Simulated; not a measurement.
## Deforming LiPb

```yaml
crystal:
  lattice:
    - [2.49350, 1.43962, 2.06267]
    - [-2.49350, 1.43962, 2.06267]
    - [0.00000, -2.87925, 2.06267]
  atoms:
    - { symbol: Li, position: [0.50000, 0.50000, 0.50000] }
    - { symbol: Pb, position: [0.00000, 0.00000, 0.00000] }
```

Atoms are numbered in the order listed.

The cell is COD entry 1523130, as deposited and not checked against the literature; nothing was relaxed.

No spin–orbit coupling, which matters for the heavy atoms here.

All numbers below come from DFT, PBEsol, all-electron PAW with datasets made for the crystal, scalar-relativistic.

The runs use a Γ-centred 10×10×10 k mesh, Fermi–Dirac smearing of 0.03 eV, cutoff 260 eV (chosen by the program for this cell), no spin polarisation.

The unchanged cell is at -1.01 GPa.

In a metal, stresses and small energies carry noise from the k mesh.

x, y and z are the Cartesian axes of the cell as listed; fractional coordinates follow a strain, and an engineering shear is twice the off-diagonal strain component.

Q: One change gave: energy change under 1 meV/atom; stress change (xx, yy, zz, yz, xz, xy) 0.05, 0.26, -0.02, 0.25, 0.12, 0.23 GPa, compression positive. Which change was it?
A. equal xy, yz and zx engineering shear strains of -2 %
B. equal xy, yz and zx engineering shear strains of -1 %
C. equal xy, yz and zx engineering shear strains of +2 %
D. equal xy, yz and zx engineering shear strains of +1 %

A: A. For equal xy, yz and zx engineering shear strains of -1 %: energy change under 1 meV/atom; stress change (xx, yy, zz, yz, xz, xy) -0.03, 0.13, -0.01, 0.03, -0.07, 0.05 GPa, compression positive. For equal xy, yz and zx engineering shear strains of +1 %: energy change under 1 meV/atom; stress change (xx, yy, zz, yz, xz, xy) 0.07, 0.02, 0.00, -0.10, -0.10, -0.13 GPa, compression positive. For equal xy, yz and zx engineering shear strains of +2 %: energy change under 1 meV/atom; stress change (xx, yy, zz, yz, xz, xy) 0.11, 0.10, 0.04, -0.26, -0.29, -0.32 GPa, compression positive.

Run times: 5 timed runs behind this (inputs of 2 atoms) needed 12 to 41 s of wall time each (median 39 s), on one thread of Arm Neoverse V2 or Intel Xeon Platinum 8375C (Ice Lake). Launch command: `dft run input.yaml --threads 1 --pin off --max-ram 3072MiB --backend cpu --events-out ev --progress --plain --runs-dir out`. The hosts were shared with other jobs. The program was a development build.
